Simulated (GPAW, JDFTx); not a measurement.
This is a calculation of MnPt3 for GPAW 26.7.0 (ASE script). 

Contents of run.py:

```python
from ase import Atoms
from ase.dft.bandgap import bandgap
from ase.io import write
from ase.units import Bohr, GPa
from gpaw import GPAW, PW, setup_paths
from gpaw.elf import elf_from_dft_calculation

setup_paths.insert(0, '.')

atoms = Atoms(['Pt', 'Pt', 'Pt', 'Mn'],
              cell=[[3.9, 0.0, 0.0],
                    [0.0, 3.9, 0.0],
                    [0.0, 0.0, 3.9]],
              scaled_positions=[[0.5, 0.5, 0.0],
                                [0.5, 0.0, 0.5],
                                [0.0, 0.5, 0.5],
                                [0.0, 0.0, 0.0]],
              pbc=True)
atoms.set_initial_magnetic_moments([0.0, 0.0, 0.0, 4.0])

calc = GPAW(mode=PW(600),
            xc='PBEsol',
            kpts={'size': (7, 7, 7), 'gamma': True},
            occupations={'name': 'fermi-dirac', 'width': 0.05},
            nbands=54,
            convergence={'density': 1e-05, 'energy': 1e-05},
            maxiter=150,
            txt='gpaw.txt')
atoms.calc = calc
energy = atoms.get_potential_energy()
forces = atoms.get_forces()
stress = atoms.get_stress()
calc.write('gs.gpw')
write('result.traj', atoms)
print(f'Energy: {energy:.6f} eV')
print('Forces (eV/A):')
print(forces.round(4))
print('Stress (GPa):', (stress / GPa).round(3))
print('Moments:', calc.get_magnetic_moments().round(3))
print('Fermi level:', round(calc.get_fermi_level(), 4), 'eV')
print(f'Gap: {bandgap(calc)[0]:.4f} eV, direct: {bandgap(calc, direct=True)[0]:.4f} eV')

# fields on the real-space grid
write('density.cube', atoms, data=calc.get_pseudo_density() * Bohr**3)
write('potential.cube', atoms, data=calc.get_electrostatic_potential())
write('spin.cube', atoms, data=(calc.get_pseudo_density(spin=0) - calc.get_pseudo_density(spin=1)) * Bohr**3)
write('elf.cube', atoms, data=elf_from_dft_calculation(calc).data)
```

Potentials or basis: PAW data sets generated in the run's folder for this functional, pw.

Launch:

```bash
$ gpaw-setup -f PBEsol Mn Pt
$ OMP_NUM_THREADS=1 python run.py
```

Problem. Translate it to JDFTx 1.7.0 (patched build). Potentials or basis there: PseudoDojo-SR-PBEsol-0.4.1-standard with smoothed tails, cutoff 1306 eV.

Solution. As run (cutoffs and basis follow the program's own potentials, and thresholds, step limits or extra output files can differ):

The input MnPt3.in:

```
lattice \
    7.3699318860     0.0000000000     0.0000000000 \
    0.0000000000     7.3699318860     0.0000000000 \
    0.0000000000     0.0000000000     7.3699318860
coords-type Lattice
ion Pt     0.5000000000     0.5000000000     0.0000000000 1
ion Pt     0.5000000000     0.0000000000     0.5000000000 1
ion Pt     0.0000000000     0.5000000000     0.5000000000 1
ion Mn     0.0000000000     0.0000000000     0.0000000000 1

ion-species pseudo/Pt.upf
ion-species pseudo/Mn.upf
elec-cutoff 48 384
elec-ex-corr gga-PBEsol
kpoint-folding 7 7 7
elec-smearing Fermi 0.0018374661
elec-n-bands 46
spintype z-spin
initial-magnetic-moments Mn 4
elec-initial-magnetization 4 no
electronic-SCF nIterations 100 energyDiffThreshold 1e-09
electronic-minimize nIterations 30 energyDiffThreshold 1e-7
converge-empty-states yes
forces-output-coords Cartesian

dump-name run.$VAR
dump End Ecomponents EigStats BandEigs Kpoints Forces Stress ElecDensity Dtot
```

Potentials or basis: PseudoDojo-SR-PBEsol-0.4.1-standard with smoothed tails.

Run with:

```sh
$ jdftx -c 1 -i MnPt3.in -o MnPt3.out
```

Both were run:

|  | GPAW | JDFTx |
| --- | --- | --- |
| Pressure | -4.6 GPa | -5.1 GPa |
| Net moment | 4.19 μB per cell | 4.22 μB per cell |

The potentials hold 63 and 69 valence electrons a cell.

The magnetic state is the one that the start led to; the real crystal's order can differ.

Pressure is positive in compression.

Wall-clock times with 4 atoms in the input: PBEsol single point in GPAW, 2.1 min on one thread of Arm Neoverse V2. The hosts were shared, so the times are rough.
